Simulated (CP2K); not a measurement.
**AlP under changes of volume**

One of the cells (20.246 Å³/atom); the others are scaled copies at fixed shape and fractional positions:

```
P Al
1.0
     3.85444    0.00000    0.00000
     1.92722    3.33804    0.00000
     1.92722    1.11268    3.14714
P Al
1 1
Cartesian
  5.7817 3.3380 2.3604
  0.0000 0.0000 0.0000
```

| Quantity | Value |
| --- | --- |
| Program | CP2K 2026.2 |
| Functional | PBEsol |
| Potentials or basis | POTENTIAL_UZH P GTH-PBE-q5, Al GTH-PBE-q3; TZVP-MOLOPT-PBE-GTH basis |
| Density cutoff | 6123 eV |
| k mesh | 8 × 8 × 8 |
| Occupations | fermi-dirac, width 0.05 eV |
| Spin | no spin polarisation |

| volume (Å³/atom) | energy over the lowest point (meV/atom) | pressure (GPa) | gap on the mesh (eV) |
| --- | --- | --- | --- |
| 19.031 | ? | ? | ? |
| 19.436 | 25.09 | 6.4 | 1.38 |
| 19.841 | 11.72 | 4.2 | 1.43 |
| 20.246 | 3.52 | 2.3 | 1.47 |
| 20.651 | 0.00 | 0.5 | 1.51 |
| 21.056 | 0.72 | -1.1 | 1.55 |
| 21.461 | 5.28 | -2.5 | 1.58 |

Question: What does the run at 19.031 Å³/atom give?

Answer: Energy over the lowest point 44.17 meV/atom; pressure 8.8 GPa; gap on the mesh 1.33 eV.

Worked out: A Birch-Murnaghan fit of order 3 (a polynomial in V^(-2/3)) to the other rows has its minimum at 20.78 Å³/atom with B0 = V·E''(V) = 83 GPa and B' = 4.1. It gives 44.18 meV/atom at 19.031 Å³/atom, against the run's 44.17, and -dE/dV = 8.8 GPa, against 8.8. A straight line through the other rows of the gap, of slope 2.02 eV per unit of ln V, extrapolates to 1.34 eV, against the run's 1.33.

Energies are extrapolated to zero smearing.

Caveats: the potentials were made for another functional, which shifts forces and pressure; the basis of atomic orbitals isn't converged, which shifts pressures, moduli and gaps.

A mesh can miss the band edges.

Run times: 7 timed runs behind this (PBEsol single point; inputs of 2 atoms) took 11 to 15 s of wall time each (median 12 s), on 2 threads of Arm Neoverse V2. Launch command: `OMP_NUM_THREADS=2 cp2k.psmp -i alp_eos.inp -o alp_eos.out`. The hosts were shared with other jobs, which can slow a run.
